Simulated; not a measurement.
Crystal: CaF2.

```
Ca F
1.0
     3.74957    0.00000    0.00000
     0.00000    3.74957    0.00000
     0.00000    0.00000    3.02289
Ca F
1 2
Direct
  0.00000 0.00000 0.50000
  0.50000 0.00000 0.00000
  0.00000 0.50000 0.00000
```

The cell comes from a database or a generator and needn't be the stable form of this composition.

Base run:

| Item | Value |
| --- | --- |
| Program | unnamed code |
| Functional | r2SCAN |
| Potentials or basis | built-in PAW |
| Cutoff | 500 eV |
| Density cutoff | 2000 eV |
| k mesh | 8 × 8 × 8 |
| Occupations | fixed |
| Spin | no spin polarisation |

Its results: band gap on the k mesh 5.81 eV, indirect (least direct gap 6.40 eV); pressure -3.3 GPa.

The run is repeated on the same cell with these changes: functional from r2SCAN to LDA; cutoff from 500 eV to 420 eV; density cutoff from 2000 eV to 1680 eV; level from r2scan to lda. What comes out?

Band gap on the k mesh 4.90 eV, indirect (least direct gap 5.51 eV); pressure -8.1 GPa.

Caveats: the PAW data sets come from PBE, with cores solved anew for the run's functional, which leaves a small shift of forces and pressure.

Not every run made on this cell is shown here.

Wall-clock times with 3 atoms in the input: LDA band structure, 1.7 s; r2SCAN band structure, 3.2 s. They ran on 2 threads of AMD EPYC 7R13 (Zen 3). The times give a sense of scale, and aren't a controlled comparison. The hosts were shared with other jobs. The program was a development build.
